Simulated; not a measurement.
Here is a calculation.

File input.yaml:

```yaml
crystal:
  lattice:
    - [3.086, 0.0, 0.0]
    - [-1.543, 2.6725543961, 0.0]
    - [0.0, 0.0, 3.306]
  atoms:
    - { symbol: Nb, position: [0.0, 0.0, 0.0] }
    - { symbol: B, position: [0.6666666667, 0.3333333333, 0.5] }
    - { symbol: B, position: [0.3333333333, 0.6666666667, 0.5] }
hamiltonian:
  xc: pbesol
  pseudopotentials: { kind: paw }
  hubbard: { sites: [{ species: Nb, l: d, u_eff: 2.0 }] }
kpoints:
  mp_grid: { grid: [10, 10, 8] }
  band_path:
    path:
      - [[0.0, 0.0, 0.0], [0.5, 0.0, 0.0], [0.3333333333, 0.3333333333, 0.0], [0.0, 0.0, 0.0], [0.0, 0.0, 0.5], [0.5, 0.0, 0.5], [0.3333333333, 0.3333333333, 0.5], [0.0, 0.0, 0.5]]
      - [[0.5, 0.0, 0.5], [0.5, 0.0, 0.0]]
      - [[0.3333333333, 0.3333333333, 0.0], [0.3333333333, 0.3333333333, 0.5]]
    npoints: 14
scf:
  occupations: { method: fermi_dirac, width: 0.05 }
  n_extra_bands: 7
output:
  forces: true
  stress: true
  eigenvalues: true
  fatbands: false
```

Potentials or basis: built-in PAW.

Launch:

```bash
$ dft run input.yaml --threads 2 --pin off --max-ram 5632MiB --backend cpu --events-out ev --progress --plain --runs-dir out
```

(1) Estimate the pressure.

(2) What does it give for the band gap on the k mesh?

## Answers

(1) 1.0 GPa.

(2) none (metal or under the smearing width).

Caveat: U without spin polarisation on a metal has little footing; the PAW data sets come from PBE, with cores solved anew for the run's functional, which leaves a small shift of forces and pressure; the U is typed as a test and isn't derived for this compound.

Time and hardware: the PBEsol+U band structure behind this (3 atoms in its input) needed 1.6 s of wall time on 2 threads of Intel Xeon 6975P-C (Granite Rapids), with a peak memory of 0.37 GiB. The host was shared with other jobs. The program was a development build.
